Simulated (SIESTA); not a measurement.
Runs of SIESTA 5.4.2 on KNbO3. It takes space group Pm-3m (No. 221, cubic). Conventional cell: a = 4.029 Å, b = 4.029 Å, c = 4.029 Å, α = 90.00°, β = 90.00°, γ = 90.00°. Nb (site symmetry m-3m) is surrounded by 6 O at 2.01 Å. K (site symmetry m-3m) is surrounded by 12 O at 2.85 Å. O (site symmetry 4/mmm) has 2 Nb at 2.01 Å as nearest neighbours. Measurements of this composition are mostly on another form, of space group No. 38.

```csv
task,level,potentials or basis,spin,cell,k mesh,broadening (eV),window to (eV),optical mesh offset,energy shift,gap on the mesh (eV),pressure (GPa),largest force (eV/Å)
optical spectrum,PW91,"PseudoDojo 0.4 standard (PBE files), DZDP (energy shift 0.002 Ry; d shell added on K)",off,as given,7 × 7 × 7,0.2 eV,30 eV,true,0.002 Ry,1.39,2.7,-
single point,PBE,"PseudoDojo 0.4 standard (PBE files), DZP (energy shift 0.002 Ry; d shell added on K)",off,"atoms moved at random, drawn with an rms of 0.05 Å",7 × 7 × 7,-,-,-,0.002 Ry,1.33,3.4,0.34
single point,BLYP,"PseudoDojo 0.4 standard (PBE files, fully relativistic), SZP (energy shift 0.01 Ry; d shell added on K)","non-collinear, ferromagnetic start, SOC",as given,5 × 5 × 5,-,-,-,0.01 Ry,(a),(b),-
band structure,vdW-DF-C09,"PseudoDojo 0.4 standard (PBE files), TZP (energy shift 0.005 Ry; d shell added on K)",off,"atoms moved at random, drawn with an rms of 0.1 Å",7 × 7 × 7,-,-,-,0.005 Ry,1.57,-2.9,0.85
single point,PBE,"PseudoDojo 0.4 standard (PBE files), DZP (energy shift 0.002 Ry; d shell added on K)",off,as given,7 × 7 × 7,-,-,-,0.002 Ry,1.28,3.2,-
```

Alike in all rows: smearing fermi-dirac 0.05 eV; grid cutoff 800 Ry.

Problem. Estimate the missing entries.

Solution. (a) 1.13; (b) 8.5.

Caveats: the basis of atomic orbitals isn't converged, which shifts pressures, moduli and gaps; semicore shells carry a single zeta, which can move pressures by several GPa and volumes by a few percent (some runs); an odd mesh through Γ misses points on the zone boundary, where band edges often lie (some runs); the potentials were made for another functional, which shifts forces and pressure (some runs); the basis holds too few empty states to meet the f-sum rule, so the spectrum is short of weight at high energy (some runs); spectra need much finer meshes, so this one isn't converged (some runs); independent-particle spectra lack excitons (some runs).

A k mesh can miss the band edges, and rows without SOC leave out spin-orbit coupling on Nb.

Timing: 5 timed runs behind this (inputs of 5 atoms) needed 2.1 to 5.9 min of wall time each (median 3.1 min), on one thread of Intel Xeon Platinum 8488C (Sapphire Rapids). For example: PBE single point (2 runs), 2.1 to 2.3 min each; vdW-DF-C09 band structure, 3.1 min; BLYP single point with spin-orbit coupling, 3.7 min. Launch command of the longest: `siesta KNbO3.fdf > KNbO3.out 2>&1`. The times give a sense of scale, and aren't a controlled comparison. The hosts were shared, so the times are rough.
